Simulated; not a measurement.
Ca2P2H4O9: ²H nuclear quadrupole resonance

Cell: a structure deposited in the COD, its atoms then relaxed with PBE in this cell.

```
Ca H P O
1.0
     6.69100    0.00000    0.00000
     2.18648    7.03296    0.00000
     1.85853    0.18007    8.07390
Ca H P O
4 8 4 18
Cartesian
  7.1987 5.3705 4.0978
  3.5373 1.8425 3.9761
  6.6458 1.1386 6.1276
  4.0903 6.0744 1.9463
  6.2099 4.1643 1.0973
  4.5261 3.0488 6.9766
  6.2348 5.4466 0.1903
  4.5013 1.7664 7.8836
  7.3467 4.0574 6.9403
  3.3893 3.1556 1.1336
  8.4799 3.5537 6.0023
  2.2561 3.6593 2.0716
  5.3245 0.0929 1.5194
  5.4115 7.1201 6.5545
  6.8765 2.0935 2.8563
  3.8595 5.1195 5.2176
  7.1943 3.5645 2.5366
  3.5417 3.6485 5.5373
  7.1631 6.8854 0.0625
  3.5729 0.3276 8.0114
  7.4904 3.6437 6.0472
  3.2456 3.5694 2.0267
  5.6411 4.6975 0.4852
  5.0949 2.5156 7.5887
  6.0252 1.5713 1.5537
  4.7108 5.6417 6.5202
  5.9180 1.9392 4.0456
  4.8180 5.2738 4.0283
  8.4808 6.1197 2.1431
  2.2552 1.0933 5.9308
  4.0701 0.1337 2.4323
  6.6659 7.0793 5.6416
  1.4597 1.2589 2.9822
  9.2763 5.9542 5.0917
```

Atom numbers follow the list; atoms alike are taken as one site, whose name carries the number of the first.

The numbers come from a DFT calculation (PBE, plane waves and PAW, scalar-relativistic, 420 eV cutoff, Γ-centred 3×3×3 k-points, Fermi–Dirac smearing 0.02 eV).

²H: I = 1, Q = 2.858 mb (year-2017 value). Static lattice, zero field.

(1) Predict the zero-field ²H lines of each site.

Results:

(1) For I = 1 the lines are ν± = (3/4)|C_Q|(1 ± η/3) and ν₀ = |C_Q|η/2.

```json
{"site": "H5", "atoms": "5, 6", "V_zz (10²¹ V/m²)": "3.27", "C_Q (MHz)": "0.226", "η": "0.10", "line frequencies (MHz)": "0.0110, 0.164, 0.175"}
{"site": "H7", "atoms": "7, 8", "V_zz (10²¹ V/m²)": "2.87", "C_Q (MHz)": "0.199", "η": "0.10", "line frequencies (MHz)": "0.0103, 0.144, 0.154"}
{"site": "H9", "atoms": "9, 10", "V_zz (10²¹ V/m²)": "3.13", "C_Q (MHz)": "0.216", "η": "0.10", "line frequencies (MHz)": "0.0106, 0.157, 0.168"}
{"site": "H11", "atoms": "11, 12", "V_zz (10²¹ V/m²)": "3.11", "C_Q (MHz)": "0.215", "η": "0.13", "line frequencies (MHz)": "0.0138, 0.154, 0.168"}
```

At H5, H7, H9 and H11 V_zz points along its bond to O (within 3°) in each case.

The lattice is static: at room temperature water may turn and average the couplings of its hydrogen.

Cost: the run behind this (34 atoms in its input) took 3.5 min of wall time on one thread of Intel Xeon 6975P-C (Granite Rapids). Launch command: `dft run input.yaml --threads 1 --pin off --max-ram 3072MiB --backend cpu --events-out ev --progress --plain --runs-dir out`. The host was shared, and the program was a development build.
